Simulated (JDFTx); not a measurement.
Set up this calculation in JDFTx 1.7.0 (patched build), as the native input.

- Task: single point
- Functional: BLYP
- Potentials or basis: PseudoDojo-SR-PBE-0.5-standard
- Cutoff: 952 eV
- Density cutoff: 7619 eV
- k mesh: 7 × 7 × 4
- Occupations: fermi-dirac, width 0.05 eV
- Spin: no spin polarisation
- Bands: 25
- Density cutoff over wavefunction cutoff: 8
- Max SCF steps: 100
- SCF threshold on the energy: 1e-09 Ha
- Solver of the electrons: scf
- Further solve for the empty bands: yes

Crystal: InP.

```xyz
4
Lattice="4.1681 0.0000 0.0000 -2.0841 3.6097 0.0000 0.0000 0.0000 6.8400" Properties=species:S:1:pos:R:3 pbc="T T T"
In    0.0000    2.4065    0.0013
In    2.0841    1.2032    3.4213
P     0.0000    2.4065    2.5637
P     2.0841    1.2032    5.9837
```

Measurements of this composition are mostly on another form, of space group No. 216.

One way to write it, as run:

InP.in

```
lattice \
    7.8765875919    -3.9382937958     0.0000000000 \
    0.0000000000     6.8213249496     0.0000000000 \
    0.0000000000     0.0000000000    12.9257079275
coords-type Cartesian
ion In    -0.0000000003     4.5475499666     0.0025366702 1
ion In     3.9382937964     2.2737749830     6.4653906339 1
ion P     -0.0000000003     4.5475499666     4.8446167283 1
ion P      3.9382937964     2.2737749830    11.3074706921 1

ion-species pseudo/In.upf
ion-species pseudo/P.upf
elec-cutoff 35 280
elec-ex-corr gga-x-b88 gga-c-lyp
kpoint-folding 7 7 4
elec-smearing Fermi 0.0018374661
elec-n-bands 25
electronic-SCF nIterations 100 energyDiffThreshold 1e-09
electronic-minimize nIterations 30 energyDiffThreshold 1e-7
converge-empty-states yes
forces-output-coords Cartesian

dump-name run.$VAR
dump End Ecomponents EigStats BandEigs Kpoints Forces Stress ElecDensity
```

Potentials or basis: PseudoDojo-SR-PBE-0.5-standard.

Launch:

```bash
$ jdftx -c 1 -i InP.in -o InP.out
```

Results of the run:

| Quantity | Value |
| --- | --- |
| Pressure | 5.2 GPa |
| Largest force | 0.011 eV/Å |
| Band gap on the k mesh | 0.56 eV, direct |
| Loewdin charges | In +0.33; P -0.29 e |

Caveat: the empty levels aren't tightly converged; the potentials were made for another functional, which shifts forces and pressure; spin-orbit coupling is left out, which moves the levels of the heavy elements.

It took 5.7 min on 1 thread of Arm Neoverse V1, on a shared host, peak memory 0.33 GiB.
